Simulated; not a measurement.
TiSeS:

```
Se Ti S
1.0
     3.48827    0.00000    0.00000
    -1.74413    3.02093    0.00000
     0.00000    0.00000    6.18189
Se Ti S
1 1 1
Direct
  0.66667 0.33333 0.24321
  0.33333 0.66667 0.98598
  0.00000 0.00000 0.77081
```

The cell comes from a database or a generator and needn't be the stable form of this composition.

| Item | Value |
| --- | --- |
| Program | unnamed code |
| Task | relaxation of cell and atoms |
| Functional | PBE0 |
| Potentials or basis | built-in PAW |
| Cutoff | 420 eV (not typed: the program's choice for these potentials) |
| k mesh | 6 × 6 × 4 |
| Occupations | fermi-dirac, width 0.05 eV |
| Spin | no spin polarisation |

At the start: volume 21.71 Å³/atom.

Q: How do energy, volume and symmetry change on relaxing?

A: It ends after 8 steps and the volume is 23.15 Å³/atom (+6.6 %); space group P3m1 (No. 156, to 0.05 Å).

Step by step:
```tsv
step	energy change (eV)	largest force (eV/Å)	volume (Å³)
1	0.0000	0.2875	65.14
2	-0.0062	0.0244	65.89
3	-0.0080	0.0445	66.74
4	-0.0096	0.0555	68.04
5	-0.0101	0.0203	68.96
6	-0.0102	0.0004	69.25
7	-0.0101	0.0011	69.46
8	-0.0109	0.0013	69.46
```

Final structure:
```yaml
crystal:
  lattice:
    - [3.48985, 0.00000, 0.00000]
    - [-1.74493, 3.02230, 0.00000]
    - [0.00000, 0.00000, 6.58580]
  atoms:
    - { symbol: Se, position: [0.66667, 0.33333, 0.22564] }
    - { symbol: Ti, position: [0.33333, 0.66667, 0.98750] }
    - { symbol: S, position: [0.00000, 0.00000, 0.78687] }
```

Caveat: the plane-wave basis is chosen anew once the cell has moved, so the energies of steps on either side of that aren't comparable; this functional lacks dispersion, which binds the layers, so the pressure and a relaxed spacing across them are unreliable; the PAW data sets come from PBE, with cores solved anew for the run's functional, which leaves a small shift of forces and pressure.

Cost: the PBE0 cell relaxation behind this (3 atoms in its input) needed 7.8 min (wall time) on one NVIDIA H100 GPU, with 2 threads of AMD EPYC 7R13 (Zen 3). The host was shared with other jobs. The program was a development build.
